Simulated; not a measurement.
Ca₂ZnP₂H₄O₁₀: O-17 NMR of the central transition

Cell: a Materials Project structure (computed, not necessarily an observed phase).

```cif
data_Ca2ZnP2H4O10
_symmetry_space_group_name_H-M 'P-1'
_symmetry_Int_Tables_number 2
_cell_length_a 5.5650
_cell_length_b 5.7700
_cell_length_c 6.8695
_cell_angle_alpha 107.386
_cell_angle_beta 97.286
_cell_angle_gamma 108.962
loop_
_atom_site_label
_atom_site_type_symbol
_atom_site_symmetry_multiplicity
_atom_site_Wyckoff_symbol
_atom_site_fract_x
_atom_site_fract_y
_atom_site_fract_z
Ca Ca 2 i 0.1494 0.2984 0.7612
Zn Zn 1 d 0.5000 0.0000 0.0000
H4 H 2 i 0.4180 0.8279 0.3124
H6 H 2 i 0.6419 0.1270 0.3964
P P 2 i 0.1664 0.3393 0.2440
O10 O 2 i 0.3931 0.3399 0.1290
O12 O 2 i 0.9113 0.2628 0.0710
O14 O 2 i 0.1331 0.1621 0.3742
O16 O 2 i 0.2262 0.6309 0.3850
O18 O 2 i 0.4293 0.0491 0.7225
```

One atom of each set is listed.

The numbers come from a DFT calculation (PBE, plane waves and PAW, scalar-relativistic, 420 eV cutoff, Γ-centred 4×4×3 k-points, Fermi–Dirac smearing 0.02 eV).

O-17 has I = 5/2 and Q = -25.58 mb (Pyykkö 2018); at 18.8 T its Larmor frequency is ν₀ = 108.6 MHz. Only the quadrupole interaction is simulated: positions count from each site's isotropic chemical shift, and J coupling is left out, as are shift anisotropy and dipolar coupling, which fast spinning averages.

Task: Simulate the second-order pattern (fast magic-angle spinning, Gaussian broadening 0.2 kHz) of site O18 (2 H at 1.01–1.02 Å, 1 Zn at 2.02 Å; also 1 Ca at 2.43 Å).

Result: The calculation gives C_Q = 6.27 MHz and η = 0.75, so ν_Q = 0.940 MHz and the centre of gravity lies at -23.8 ppm (-2.58 kHz).

(offset (kHz), height): (-6.258, 0), (-6.046, 1), (-5.834, 7), (-5.622, 8), (-5.410, 10), (-5.198, 18), (-4.986, 21), (-4.774, 22), (-4.562, 23), (-4.350, 24), (-4.138, 26), (-3.926, 28), (-3.714, 31), (-3.502, 35), (-3.290, 63), (-3.078, 100), (-2.866, 82), (-2.654, 77), (-2.442, 88), (-2.230, 76), (-2.018, 60), (-1.806, 52), (-1.594, 46), (-1.382, 42), (-1.170, 39), (-0.958, 37), (-0.746, 35), (-0.534, 33), (-0.322, 31), (-0.110, 22), (0.102, 2), (0.314, 0)

Hardware: 1 thread of Arm Neoverse V2 (aarch64; 8 cores open to the job, memory cap 2.5 GiB, no GPU), a shared host with a load of 0.4 a core. Wall time 33 s, CPU time 33 s, peak memory 0.65 GiB.
